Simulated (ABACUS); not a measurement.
## CoS under changes of volume

One of the cells (16.453 Å³/atom); the others are scaled copies at fixed shape and fractional positions:

```
CELL_PARAMETERS angstrom
3.62338 0.00000 0.00000
0.00000 3.62338 0.00000
0.00000 0.00000 5.01289
ATOMIC_POSITIONS crystal
Co 0.50000 0.50000 0.00000
Co 0.00000 0.00000 0.00000
S 0.00000 0.50000 0.23491
S 0.50000 0.00000 0.76509
```

Measurements of this composition are mostly on another form, of space group No. 194.

| Item | Value |
| --- | --- |
| Program | ABACUS 3.10.1 |
| Functional | PBE |
| Potentials or basis | PseudoDojo NC SR 0.4.1 PBE standard |
| Cutoff | 1320 eV |
| Density cutoff | 5279 eV |
| Basis | plane waves |
| k mesh | 7 × 7 × 6 |
| Occupations | fermi-dirac, width 0.05 eV |
| Spin | collinear spin, ferromagnetic start |
| Starting moments | [2.0, 2.0, 0.0, 0.0] μB |

```tsv
volume (Å³/atom)	energy over the lowest point (meV/atom)	pressure (GPa)	moment (μB per cell)	largest force (eV/Å)
15.466	?	?	?	?
15.795	27.83	8.8	0.93	1.101
16.124	12.85	5.8	0.94	0.745
16.453	3.78	3.1	0.96	0.417
16.782	0.00	0.7	0.97	0.113
17.111	0.94	-1.5	0.99	0.168
17.441	6.11	-3.5	1.01	0.427
```

Question: What does the run at 15.466 Å³/atom give?

Answer: Energy over the lowest point 49.41 meV/atom; pressure 12.2 GPa; moment 0.92 μB per cell; largest force 1.486 eV/Å.

Worked out: A Birch-Murnaghan fit of order 3 (a polynomial in V^(-2/3)) to the other rows has its minimum at 16.88 Å³/atom with B0 = V·E''(V) = 114 GPa and B' = 4.8 at fixed shape and positions, which overstates the stiffness. It gives 49.45 meV/atom at 15.466 Å³/atom, against the run's 49.41, and -dE/dV = 12.3 GPa, against 12.2. A straight line through the other rows of the moment, of slope 0.0486 μB per Å³/atom, extrapolates to 0.91 μB, against the run's 0.92.

Energies are extrapolated to zero smearing.

Caveats: forces of over 1 eV/Å show positions far from the minimum, so gaps and moduli don't describe the material at rest (some runs).

Run times: 7 timed runs behind this (PBE equation of state; inputs of 4 atoms) took 2 to 2.3 min of wall time each (median 2.1 min), on 4 MPI ranks of Intel Xeon Platinum 8259CL (Skylake/Cascade Lake). Launch command: `OMP_NUM_THREADS=1 mpirun -np 4 abacus > log`. The hosts were shared, so the times are rough.
